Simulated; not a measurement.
Energy against total moment in K₂CuF₄

K₂CuF₄ is taken as a measured crystal structure (space group I4/mmm), 7 atoms in the cell. Source: COD entry 1527502, which need not be the ambient phase.

```
CELL_PARAMETERS angstrom
-2.07350 2.07350 6.36500
2.07350 -2.07350 6.36500
2.07350 2.07350 -6.36500
ATOMIC_POSITIONS crystal
F 0.00000 0.50000 0.50000
F 0.50000 0.00000 0.50000
K 0.35690 0.35690 0.00000
K 0.64310 0.64310 0.00000
Cu 0.00000 0.00000 0.00000
F 0.15230 0.15230 0.00000
F 0.84770 0.84770 0.00000
```

Numbers behind element symbols give the atom's place in this list.

These are results of a development build ahead of 0.2.0, DFT, r2SCAN, PAW, plane waves, scalar-relativistic, not measurements.

- Plane-wave cutoff: 500 eV
- k-point mesh: 4×4×6 (Γ-centred)
- Occupations: Fermi–Dirac smearing, 0.05 eV

The total moment includes the space between the atomic spheres.

A semilocal functional without U tends to delocalise d and f electrons, and can give a metal where the real compound is an insulator.

For a metal this mesh leaves errors of several meV/atom. The mesh has less symmetry than the lattice, which lowers the symmetry of the run.

The total moment of the cell is held fixed (separate Fermi levels for the two spins), shared at the start among the Cu atoms with one sign; no search for lower states follows. F is the free energy per cell, and F(lowest) that of the lowest run, the runs with a free moment included. Each row is one local solution, which need not be the lowest state at that M. The run at M = 0 starts without moments and gives the spin-unpolarised solution. The cell holds one magnetic atom, so only parallel order fits; orders in a larger cell may lie lower. The program warns that the SCF threshold is loose for stress, so pressures can be off by 0.1 GPa or more.

The run at M = 1.18 μB took 11 s on 2 threads of AMD EPYC 9R45 96-Core Processor (Zen 5) (shared host), peak memory 0.85 GiB.

| fixed M (μB/cell) | F − F(lowest) (meV/cell) | moments of Cu5 (μB) | pressure (GPa) |
| --- | --- | --- | --- |
| 0.00 | 357 | 0.00 | -1.8 |
| 0.29 | 255 | 0.23 | -1.6 |
| 0.59 | 150 | 0.46 | -1.6 |
| 0.88 | 43 | 0.68 | -1.6 |
| 1.18 | 357 | 0.83 | -1.5 |
| 1.47 | 1086 | 0.91 | -1.2 |
| 1.76 | 1993 | 0.99 | -0.5 |
| 2.06 | 3045 | 1.08 | 0.4 |
| 2.35 | 4165 | 1.16 | 1.6 |

The lowest fixed-moment run is the one at M = 0.88 μB (43 meV). With the constraint released: “usual moment, free total moment [Cu5 1.00 μB]” ends at 1.00 μB, 0 meV; “usual moment scaled by 0.1, free total moment [Cu5 0.10 μB]” ends at 1.00 μB, 0 meV. The k-mesh has less symmetry than the lattice, and differences of a few meV aren't converged.
